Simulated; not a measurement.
All-electron card of TiO

```xyz
2
Lattice="0.0000 2.1465 2.1465 2.1465 0.0000 2.1465 2.1465 2.1465 0.0000" Properties=species:S:1:pos:R:3 pbc="T T T"
Ti    0.0000    0.0000    0.0000
O     2.1465    2.1465    2.1465
```

Atom numbers follow the list: Ti1, O2.

The cell is COD entry 1536851, as deposited and not checked against the literature; nothing was relaxed.

All numbers are computed: DFT, PBE, all-electron LAPW, scalar-relativistic; DFT, PBE, PAW with the program's default frozen-core files, scalar-relativistic.

For LAPW: a Γ-centred 16×16×16 k mesh, Fermi–Dirac smearing of 0.08 eV, basis error target 0.5 meV/atom, no spin polarisation. PAW takes a cutoff of 420 eV at this cell. The runs share mesh, smearing and spin set-up. Values come from LAPW unless marked.

```yaml
Band_gap: "none: bands cross the Fermi level, a metal"
Löwdin_charges_with_0.07_e_of_the_cell_spilling_out_of_the_atomic_basis_so_their_sizes_and_signs_hang_on_that_basis: Ti1 0.78, O2 -0.71 e
Volume_per_atom: 66.7 bohr³
```

(1) Pressure at this cell: what does the calculation give?

(2) Predict this quantity. Density of states at the Fermi level (0.2 eV bin).

(3) Give the computed value. Bader charges (from the PAW run).

## Answers

(1) -1.71 GPa.

(2) 1.25 states/eV per cell.

(3) Ti1 +1.52, O2 -1.52 e.

Of two timed runs behind this (inputs of 2 atoms), the shorter needed 23 s of wall time and the longer 65 s, on one thread of Arm Neoverse N1. Launch command: `dft run input.yaml --threads 1 --pin off --max-ram 2048MiB --backend cpu --events-out ev --progress --plain --runs-dir out`. The hosts were shared, so the times are rough. The program was a development build.
